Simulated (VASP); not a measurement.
# Charged layer in VASP: time against cutoff ENCUT (eV)

VASP 6.6.1. In each row only this setting changes. Both runs of a row used the same kind of processor and as many cores (4) on a shared host; rows can differ in both.

| Material | Functional | Atoms | Cutoff ENCUT (eV), loosest | Time (s) | Cutoff ENCUT (eV), tightest | Time (s) | Ratio |
|---|---|---|---|---|---|---|---|
| SnO₂ (sheet) | PBE | 3 | 320 | 12 | 725 | 24 | 2.1 |
| SnSe₂ (sheet) | RPBE | 3 | 190 | 11 | 430 | 36 | 3.2 |
| Bi₂Se₃ (sheet) | LDA | 5 | 240 | 20 | 440 | 40 | 1.9 |
| Al₂O₃ (sheet) | PBEsol | 5 | 320 | 18 | 725 | 43 | 2.5 |
| MgI₂ (sheet) | PBE | 3 | 200 | 18 | 360 | 45 | 2.6 |
| MoS₂ (sheet) | SCAN | 3 | 210 | 43 | 470 | 47 | 1.1 |
| Bi₂Te₃ (sheet) | PBE | 5 | 240 | 37 | 440 | ? | ? |
| BN (sheet) | RPBE | 2 | 400 | 38 | 725 | 86 | 2.3 |
| HfS₂ (sheet) | r2SCAN | 3 | 260 | 140 | 470 | 287 | 2.0 |

About how long would the open run take?

It took 84 s, 2.3 times the time of the loosest run.

The tightest run takes 1.1 to 3.2 times as long as the loosest, 2.3 times in the median. These times include fixed costs, such as the start and steps that the setting doesn't touch.
